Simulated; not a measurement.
A plane-wave DFT run (scalar-relativistic PAW potentials unless the input names others): input and command.

```yaml
crystal:
  lattice:
    - [0.0, 2.03158594, 2.03158594]
    - [2.03158594, 0.0, 2.03158594]
    - [2.03158594, 2.03158594, 0.0]
  atoms:
    - { symbol: Na, position: [0.75, 0.75, 0.75] }
    - { symbol: Na, position: [0.5, 0.5, 0.5] }
    - { symbol: Tl, position: [0.0, 0.0, 0.0] }
    - { symbol: Tl, position: [0.25, 0.25, 0.25] }
basis:
  ecutwfc: 420
kpoints:
  mp_grid: { grid: [10, 10, 10] }
hamiltonian:
  xc: pbe
scf:
  occupations: { method: gaussian, width: 0.1 }
  max_iter: 80
output:
  forces: true
  eigenvalues: true
  stress: true
```

```bash
dft run input.yaml --threads 1 --pin off --max-ram 2560MiB --backend cpu --events-out ev --progress --plain --runs-dir out
```

Abridged log:
```
Pseudopotentials: kind: paw
Pseudopotential: Na, paw, valence charge 9, recommended cutoff 420 eV (normal)
Pseudopotential: Tl, paw, valence charge 13, recommended cutoff 420 eV (normal)
Functional definition: PBE
Crystal: 4 atoms, lattice volume = 16.770 Å³
Basis set: ecut = 420 eV, 331 PW (Γ), exchange–correlation on 40×40×40 points (8 copies of the dense FFT grid, shifted against one another)
Bands: 27, of which v1, the nominal top of the filled ones, is band 22 counted from 1 (21 counted from 0)
Symmetry: 48 space group operations
Space group: Fd-3m (ITA 227), of the structure as read, at distance tolerance 2.6e-5 Å
k-points: 47 of 1000
Initial density: superposition of atomic densities (neutral atoms: chi_scale 0, normalization atom), corrected by the library's trained network
Initial wavefunctions: pseudopotential atomic-orbital guess
Functional: x = pbe(κ = 0.804, μ = 0.21951497), c = pbe(β = 0.06672455)
SCF iter   1: F=—  HF=-25676.054773 eV  |F-HF|=—  |Δ(HF+E_count)|=         —  Δρ=3.08e-1  dr2=1.92e1  ethr=1.77e-3  ⟨swp⟩=20.2  Hψ=14085  notcnv=0
SCF iter   2: F=—  HF=-25665.864110 eV  |F-HF|=—  |Δ(HF+E_count)|=    1.02e1  Δρ=1.03e-1  dr2=4.88e-1  ethr=1.77e-3  ⟨swp⟩=9.7  Hψ=6612  notcnv=0  defer=39
SCF iter   3: F=—  HF=-25665.674814 eV  |F-HF|=—  |Δ(HF+E_count)|=   1.89e-1  Δρ=4.21e-2  dr2=8.42e-2  ethr=1.11e-3  ⟨swp⟩=4.9  Hψ=3372  notcnv=0  defer=35
SCF iter   4: F=—  HF=-25665.659413 eV  |F-HF|=—  |Δ(HF+E_count)|=   1.54e-2  Δρ=1.90e-3  dr2=1.43e-4  ethr=1.91e-4  ⟨swp⟩=4.2  Hψ=3585  notcnv=0  defer=36
SCF iter   5: F=—  HF=-25665.660448 eV  |F-HF|=—  |Δ(HF+E_count)|=   1.04e-3  Δρ=5.87e-4  dr2=2.36e-5  ethr=3.25e-7  ⟨swp⟩=7.6  Hψ=5697  notcnv=0  defer=35
SCF iter   6: F=—  HF=-25665.660460 eV  |F-HF|=—  |Δ(HF+E_count)|=   1.17e-5  Δρ=8.70e-5  dr2=8.98e-7  ethr=5.37e-8  ⟨swp⟩=4.3  Hψ=3300  notcnv=0  defer=35
SCF iter   7: F=-25665.660460 eV  HF=-25665.660460 eV  |F-HF|=4.77e-9  |Δ(HF+E_count)|=   2.10e-7  Δρ=6.94e-6  dr2=5.44e-9  ethr=2.27e-10  ⟨swp⟩=34.7  Hψ=19404  notcnv=0
Error: refused after 7 iterations: one_centre_occupation = 2.07e0 (threshold 2.00e0); read on the Na atom at site 1 (counted from 0), in its partial waves of l = 1. The loop had accepted its state. The figure is how many electrons the atom's PAW partial-wave expansion lays in one spin orbital inside its sphere. Of a state that the partial waves describe, at an atom whose sphere does not reach far into another's, it is at most what a level can hold: about one, and more with the corrected tetrahedra; the threshold leaves room over one. Most likely the run has filled a ghost state, a level that t ...
```

Problem. The run was meant for a cell not far from equilibrium. What is wrong with this input?

Solution. The fault is a lattice far too small (lattice vectors times 0.529). Setting it back cures it. The SCF loop closed, but the program refused the state that it reached. A reference run of the cell with lattice vectors 0.0000 3.8391 3.8391; 3.8391 0.0000 3.8391; 3.8391 3.8391 0.0000 Å and the atoms in their places converged with pressure 0.00 GPa, largest force 0.000 eV/Å, no gap on the mesh.

The run took 2.2 s on 1 thread of Arm Neoverse V2, with other jobs on the host, peak memory 0.26 GiB.